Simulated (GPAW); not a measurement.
# HfSeS (P3m1) in GPAW: a series of runs

One crystal, HfSeS, is run at these levels: LDA, PBEsol; tasks: equation of state.

All numbers are computed with GPAW 26.7.0; they aren't measurements. Logs are shortened: lines on timing, memory, paths and dates and some standing lists are left out, and cuts for length are marked. The log counts tension as positive stress, the text compression.

## 1. The structure

Symmetry: P3m1, No. 156, trigonal system. Conventional cell: a = 3.702 Å, b = 3.702 Å, c = 6.283 Å, α = 90.00°, β = 90.00°, γ = 120.00°. Hf (site symmetry 3m) has 3 S at 2.54 Å and 3 Se at 2.67 Å as nearest neighbours. Se (site symmetry 3m) has 3 Hf at 2.67 Å as nearest neighbours. S (site symmetry 3m) is surrounded by 3 Hf at 2.54 Å.

The cell comes from a database or a generator and needn't be the stable form of this composition.

## 2. Equation of state, LDA

File run.py:

```python
from ase import Atoms
from ase.eos import EquationOfState
from ase.io import Trajectory
from ase.units import GPa
from gpaw import GPAW, PW

atoms = Atoms(['Hf', 'Se', 'S'],
              cell=[[3.7020407655, 0.0, 0.0],
                    [-1.8510203828, 3.2060613488, 0.0],
                    [0.0, 0.0, 6.2831612907]],
              scaled_positions=[[0.0, 0.0, 0.98812109],
                                [0.3333333333, 0.6666666667, 0.24248426],
                                [0.6666666667, 0.3333333333, 0.76939465]],
              pbc=True)

traj = Trajectory('eos.traj', 'w')
volumes, energies = [], []
for x in [0.94, 0.96, 0.98, 1.0, 1.02, 1.04, 1.06]:
    a = atoms.copy()
    a.set_cell(atoms.cell * x**(1 / 3), scale_atoms=True)
    calc = GPAW(mode=PW(600),
                xc='LDA',
                kpts={'size': (7, 7, 4), 'gamma': True},
                occupations={'name': 'fermi-dirac', 'width': 0.05},
                nbands=24,
                convergence={'density': 1e-05, 'energy': 1e-05},
                maxiter=150,
                txt=f'eos-{x:.2f}.txt')
    a.calc = calc
    energies.append(a.get_potential_energy(force_consistent=True))
    volumes.append(a.get_volume())
    p = -a.get_stress()[:3].mean() / GPa
    calc.write(f'eos-{x:.2f}.gpw')
    traj.write(a)
    print(f'{x:.2f} {volumes[-1]:10.4f} A^3 {energies[-1]:14.6f} eV {p:9.3f} GPa', flush=True)

v0, e0, B = EquationOfState(volumes, energies, eos='birchmurnaghan').fit()
print(f'V0 = {v0:.4f} A^3, E0 = {e0:.6f} eV, B0 = {B / GPa:.2f} GPa')
```

Potentials or basis: the program's PAW data sets (release 1.2.1) made for this functional, pw.

On the command line:

```sh
$ OMP_NUM_THREADS=1 python run.py
```

The log of the run:

```text
__  _  _
 | _ |_)|_||  |
 |__||  | ||/\| - 26.7.0

Input parameters:
  mode=PW(ecut=600.0),
  convergence={'density': 1e-05, 'energy': 1e-05},
  kpts=MonkhorstPack(size=(7, 7, 4), gamma=True),
  maxiter=150,
  nbands=24,
  occupations=Occupations(name='fermi-dirac', width=0.05),
  xc=XC(name='LDA')

Diagonalizing LCAO Hamiltonian
Converting LCAO to pw mode

       Hf
            S

         Se

Atoms  # Å, Bohr magnetons
|   | symbol |         x |        y |        z |    initial magnetic moments |
|---|--------|-----------|----------|----------|-----------------------------|
| 0 |     Hf |  0.000000 | 0.000000 | 6.081784 | ( 0.0000,  0.0000,  0.0000) |
| 1 |     Se | -0.000000 | 2.093742 | 1.492466 | ( 0.0000,  0.0000,  0.0000) |
| 2 |      S |  1.813234 | 1.046871 | 4.735545 | ( 0.0000,  0.0000,  0.0000) |

Unit cell  # Å
| periodic |         x |        y |        z |  lengths |     angles |
|----------|-----------|----------|----------|----------|------------|
|      yes |  3.626468 | 0.000000 | 0.000000 | 3.626468 |  90.000000 |
|      yes | -1.813234 | 3.140613 | 0.000000 | 3.626468 |  90.000000 |
|      yes |  0.000000 | 0.000000 | 6.154898 | 6.154898 | 120.000000 |

Number of symmetries: 6
Symmetry operations  # r_c * U_cc + t_c -> r_c
|   | kind |            matrix            |
|---|------|------------------------------|
| 0 |  σ   |  1, 1, 0,  0,-1, 0,  0, 0, 1 |
| 1 |  E   |  1, 0, 0,  0, 1, 0,  0, 0, 1 |
| 2 |  C3  |  0, 1, 0, -1,-1, 0,  0, 0, 1 |
| 3 |  σ   |  0,-1, 0, -1, 0, 0,  0, 0, 1 |
| 4 |  σ   | -1, 0, 0,  1, 1, 0,  0, 0, 1 |
| 5 |  C3  | -1,-1, 0,  1, 0, 0,  0, 0, 1 |

BZ-sampling:
  Number of BZ points: 196
  Number of IBZ points: 28

  Monkhorst-Pack size: [7, 7, 4]
  Monkhorst-Pack shift: [0.0, 0.0, 0.125]

K-points  # in reciprocal-cell coordinates
|     |                                coordinates |     weight |
|-----|--------------------------------------------|------------|
|   0 | (  0.00000000,   0.00000000,   0.00000000) | 0.00510204 |
|   1 | (  0.00000000,   0.00000000,   0.25000000) | 0.01020408 |
|   2 | (  0.00000000,   0.00000000,   0.50000000) | 0.00510204 |
|   3 | (  0.14285714,   0.00000000,  -0.25000000) | 0.03061224 |
|   4 | (  0.14285714,   0.00000000,   0.00000000) | 0.03061224 |
|   5 | (  0.14285714,   0.00000000,   0.25000000) | 0.03061224 |
|   6 | (  0.14285714,   0.00000000,   0.50000000) | 0.03061224 |
|   7 | (  0.28571429,  -0.14285714,   0.00000000) | 0.03061224 |
|   8 | (  0.28571429,  -0.14285714,   0.25000000) | 0.06122449 |
|   9 | (  0.28571429,  -0.14285714,   0.50000000) | 0.03061224 |
| ... |                                            |            |
|  27 | (  0.42857143,   0.42857143,   0.50000000) | 0.03061224 |

Plane wave coefficients: 2371
Cutoff: 600.0 eV

Spin-components: 1 (collinear spins)
Bands:           24
Projectors:      16
Spin-degeneracy: 2
Datatype:        complex128

Parallelization:
  kpt:    1
  domain: 1
  band:   1

Density:
  Valence electrons: 24.0
  Components: 1
  Grid points: [21 21 35]
  Charge: 0.0  # |e|

Potential:
  Grid points: [21 21 35]

species:
  Hf:
    name:    Hafnium
    Z:       72.0
    valence: 12
    core:    60
    charge:  0.0  # [|e|]
    compensation charges:
      type: gauss
      rc: 0.41  # [Å]
      lmax: 2
    cutoffs:
      filter: 2.36  # [Å]
      core: 4.02  # [Å]
    projectors
    | kind |    occ | energy [eV] | rcut [Å] |
    |------|--------|-------------|----------|
    |   5s |  2.000 |     -66.988 |    1.397 |
    |   6s |  2.000 |      -5.250 |    1.397 |
    |   5p |  6.000 |     -35.740 |    1.307 |
    |   6p |  0.000 |      -1.470 |    1.307 |
    |   5d |  2.000 |      -2.880 |    1.334 |
    |    d |        |      24.331 |    1.334 |

    Using partial waves for Hf as LCAO basis

  Se:
    name:    Selenium
    Z:       34.0
    valence: 6
    core:    28
    charge:  0.0  # [|e|]
    compensation charges:
      type: gauss
      rc: 0.27  # [Å]
      lmax: 2
    cutoffs:
      filter: 1.77  # [Å]
      core: 2.67  # [Å]
    projectors
    | kind |    occ | energy [eV] | rcut [Å] |
    |------|--------|-------------|----------|
    |   4s |  2.000 |     -17.472 |    0.847 |
    |   4p |  4.000 |      -6.656 |    1.005 |
    |    s |        |       9.739 |    0.847 |
    |    p |        |      20.555 |    1.005 |
    |    d |        |       0.000 |    0.847 |

    Using partial waves for Se as LCAO basis

  S:
    name:    Sulfur
    Z:       16.0
    valence: 6
    core:    10
    charge:  0.0  # [|e|]
    compensation charges:
      type: gauss
      rc: 0.24  # [Å]
      lmax: 2
    cutoffs:
      filter: 1.77  # [Å]
      core: 1.66  # [Å]
    projectors
    | kind |    occ | energy [eV] | rcut [Å] |
    |------|--------|-------------|----------|
    |   3s |  2.000 |     -17.278 |    0.974 |
    |   3p |  4.000 |      -7.106 |    0.979 |
    |    s |        |       9.933 |    0.974 |
    |    p |        |      20.105 |    0.979 |
    |    d |        |       0.000 |    0.900 |

    Using partial waves for S as LCAO basis

Reference energy: -486483.086072  # eV

eigensolver:
  PPCG
  Converge bands: occupied
  niter=2

density mixing:
  MSR1-Mixer
  Pratt-step length: 0.05
  Maximum mixing coefficient: 0.75
  Old densities: 10
  SVD Regularization: 0.005
  Good broyden scale: 1.0
  Trust region scale: 1.0
  Backstep threshold: 4.0
  History deletion threshold: 6.0
  Fourier metric: weight=20.0, sigma=0.015

occupation numbers:
  Fermi-Dirac:
    width: 0.0500  # eV

poisson solver:
  ecut: 4800.0  # eV

xc functional:
  name: None

convergence criteria:
[... 6 lines left out ...]
|iter     | |      energy | eigst |  dens |
|---------|-|-------------|-------|-------|
|iter:   1| |  -22.125631 | -0.08 |       |
|iter:   2| |  -21.995710 | -2.03 | -1.07 |
|iter:   3| |  -21.520496 | -1.49 | -1.12 |
|iter:   4| |  -21.513756 | -2.61 | -1.64 |
|iter:   5| |  -21.501718 | -3.33 | -1.86 |
|iter:   6| |  -21.500592 | -4.03 | -2.17 |
|iter:   7| |  -21.500582 | -5.28 | -3.17 |
|iter:   8| |  -21.500572c| -6.27 | -3.45 |
|iter:   9| |  -21.500572c| -7.26 | -3.94 |
|iter:  10| |  -21.500572c| -7.77c| -4.74 |
|iter:  11| |  -21.500572c| -8.26c| -5.44c|

Converged in 11 steps
Energy contributions relative to reference atoms: (reference = -486483.086072)

Energy contributions:
  Kinetic:          30.803649
  Coulomb:         -31.227866
  Zero:             -0.346756
  External:          0.000000
  Xc:              -20.729535
  Entropy:          -0.000128
  Spinorbit:         0.000000
  ----------------------------
  Free energy:     -21.500636
  Extrapolated:    -21.500572

dipole moment: (-7.085406, -11.150388, 20.673414)  # |e|*Ang

Fermi level: 5.896
Eigenvalues  # (at kpt = [0.000, 0.000, 0.000])
| band index |      eig [eV] | occ [0-2] |
|------------|---------------|-----------|
|          0 |       -56.455 |     2.000 |
|        ... |               |           |
|          4 |        -8.090 |     2.000 |
|          5 |        -6.417 |     2.000 |
|          6 |         0.408 |     2.000 |
|          7 |         2.431 |     2.000 |
|          8 |         2.431 |     2.000 |
|          9 |         5.238 |     2.000 |
[... 8 lines left out ...]
|         18 |        11.079 |     0.000 |
|         19 |        14.883 |     0.000 |
|        ... |               |           |
|         23 |        19.260 |     0.000 |

Gap: 0.574 eV
Transition (v -> c):
  (s=0, k=0, n=11, [0.00, 0.00, 0.00]) -> (s=0, k=21, n=12, [0.43, 0.00, 0.50])
Direct/indirect transitions are different
Direct gap: 1.429 eV
Transition at: (s=0, k=0, n=11, [0.00, 0.00, 0.00])

Stress tensor  # eV/Ang^3
|         x |         y |         z |
|-----------|-----------|-----------|
| -0.010396 | -0.000000 |  0.000000 |
| -0.000000 | -0.010396 |  0.000000 |
|  0.000000 |  0.000000 | -0.015116 |

# Writing to eos-0.94.gpw (mode='')
```

It took 3.2 min on 1 thread of Arm Neoverse V2, shared host; peak memory 0.33 GiB.

What came out:

- Equilibrium volume: 23.83 Å³/atom
- Bulk modulus at fixed shape and positions: 95 GPa
- Pressure derivative of the bulk modulus: 4.1

Energy against volume, from the lowest point:
| volume (Å³/atom) | energy (meV/atom) |
| --- | --- |
| 23.367 | 2.78 |
| 23.864 | 0.00 |
| 24.361 | 3.33 |
| 24.858 | 12.17 |
| 25.355 | 25.94 |
| 25.853 | 44.16 |
| 26.350 | 66.36 |

Caveat: the cell was scaled at fixed shape and fractional positions, which overstates the stiffness of a crystal with free parameters, most of all of layers and chains. The run has no spin-orbit coupling, so splittings on Hf are missing.

## 3. Equation of state, PBEsol

Changes to run.py since step 2:

```diff
@@ -4,3 +4,5 @@
 from ase.units import GPa
-from gpaw import GPAW, PW
+from gpaw import GPAW, PW, setup_paths
+
+setup_paths.insert(0, '.')
 
@@ -21,3 +23,3 @@
     calc = GPAW(mode=PW(600),
-                xc='LDA',
+                xc='PBEsol',
                 kpts={'size': (7, 7, 4), 'gamma': True},
```

Potentials or basis: PAW data sets generated in the run's folder for this functional, pw.

On the command line:

```sh
$ gpaw-setup -f PBEsol Hf S Se
$ OMP_NUM_THREADS=1 python run.py
```

Run time: 3.4 min. Hardware: 1 thread of Arm Neoverse V2, shared host; peak memory 0.3 GiB.

Results (log left out):

```yaml
Equilibrium_volume: 24.51 Å³/atom
Bulk_modulus_at_fixed_shape_and_positions: 90 GPa
Pressure_derivative_of_the_bulk_modulus: 4.1
```

Energy against volume, from the lowest point:
```csv
volume (Å³/atom),energy (meV/atom)
23.367,15.98
23.864,4.77
24.361,0.00
24.858,1.06
25.355,7.37
25.853,18.41
26.350,33.73
```

Caveat: the cell was scaled at fixed shape and fractional positions, which overstates the stiffness of a crystal with free parameters, most of all of layers and chains; this functional lacks dispersion, which binds the layers, so the pressure and a relaxed spacing across them are unreliable. Spin-orbit coupling is left out, which matters for the levels of Hf.
